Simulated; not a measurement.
**LuF3 (P-3m1): exact exchange against the cheap answer (a further series)**

An exercise on one series of results from a longer session: the logs are not shown, and one member is left open.

Method: DFT at several levels, plane waves, PAW.

2 further runs of the same task are left out: 1 that didn't finish, 1 set aside as unsound or not needed.

## The system as given

The structure is trigonal, space group P-3m1 (No. 164). The conventional cell has a = 3.806 Å, b = 3.806 Å, c = 4.229 Å, α = 90.00°, β = 90.00°, γ = 120.00°. F (site symmetry 3m) is surrounded by 3 Lu at 2.26 Å. Around F (site symmetry -3m) lie 2 Lu at 2.11 Å. Lu (site symmetry -3m) is surrounded by 8 F at 2.11 to 2.26 Å.

As a file:

```
CELL_PARAMETERS angstrom
3.80615 0.00000 0.00000
-1.90308 3.29622 0.00000
0.00000 0.00000 4.22874
ATOMIC_POSITIONS crystal
F 0.33333 0.66667 0.62706
F 0.66667 0.33333 0.37294
F 0.00000 0.00000 0.00000
Lu 0.00000 0.00000 0.50000
```

At PBE, an earlier run found 7.85 GPa for this cell of 13.263 Å³/atom (8×8×6 mesh), mesh gap 6.85 eV. The cell is compressed at this level.

The cell stays fixed from here on.

Levels to run, all on a 4×4×4 mesh: ωPBEh; HSE06 form (screening 0.3 Å⁻¹); PBE0 form (fraction 0.05); HSE06. Hardware: 4 threads of Arm Neoverse V2, shared host.

An earlier series ran PBE on this mesh: volume 13.263 Å³/atom, pressure 7.86 GPa, gap on the mesh 6.91 eV.

Set-up of the first run:

input.yaml reads:

```yaml
crystal:
  lattice:
    - [3.8061502726, 0.0, 0.0]
    - [-1.9030751363, 3.2962228267, 0.0]
    - [0.0, 0.0, 4.2287375094]
  atoms:
    - { symbol: F, position: [0.3333333333, 0.6666666667, 0.6270647767] }
    - { symbol: F, position: [0.6666666667, 0.3333333333, 0.3729352233] }
    - { symbol: F, position: [0.0, 0.0, 0.0] }
    - { symbol: Lu, position: [0.0, 0.0, 0.5] }
basis:
  ecutwfc: 420
  ecutrho_ratio: 4
kpoints:
  mp_grid: { grid: [4, 4, 4] }
hamiltonian:
  xc: wpbeh
scf:
  occupations: { method: gaussian, width: 0.05 }
  n_extra_bands: 12
output:
  forces: true
  stress: true
  eigenvalues: true
  populations: true
  hubbard: { sites: [{ species: Lu, l: f }] }
  dos: { projected: true, de: 0.02 }
```

On the command line:

```
$ dft run input.yaml --threads 4 --pin off --max-ram 6144MiB --backend cpu --events-out ev --progress --plain --runs-dir out
```

Steps of the session up to this table: ωPBEh; HSE06 form (screening 0.3 Å⁻¹); PBE0 form (fraction 0.05); HSE06.

One table of the session follows, with a row left open; its other results are not shown here.

```
                         level  gap on the mesh (eV)  pressure (GPa)
          PBE (earlier series)                  6.91             7.9
                         ωPBEh                     ?               ?
HSE06 form (screening 0.3 Å⁻¹)                  9.25             5.2
     PBE0 form (fraction 0.05)                  7.64             7.3
                         HSE06                  9.53             5.1
```

Q: Estimate the row for ωPBEh from the others.

**Answer.** gap on the mesh (eV): 9.48; pressure (GPa): 5.1. In the column «gap on the mesh (eV)» it lies between HSE06 form (screening 0.3 Å⁻¹) (9.25) and HSE06 (9.53).

Against 6.91 eV at PBE, the runs with exact exchange give 7.64 (PBE0 form (fraction 0.05)) to 9.53 eV (HSE06). Gaps are over this coarse mesh alone, and total energies of different levels can't be compared. The program warned that the SCF threshold is loose for the stress of this hybrid run.

Caveats from the session: Warnings in the runs' records: stress scf threshold loose, stress exchange threshold loose.

Run times: 6 timed runs behind this (inputs of 4 atoms) needed 0.8 to 11 s of wall time each (median 10 s), on 4 threads of Arm Neoverse V2. Of these: PBE single point, 0.8 s; PBE fixed-volume relaxation, 5.6 s; wPBEh single point, 11 s; HSE06 single point, 11 s. This isn't a like-for-like benchmark. The machines were shared with other jobs. The program was a development build.
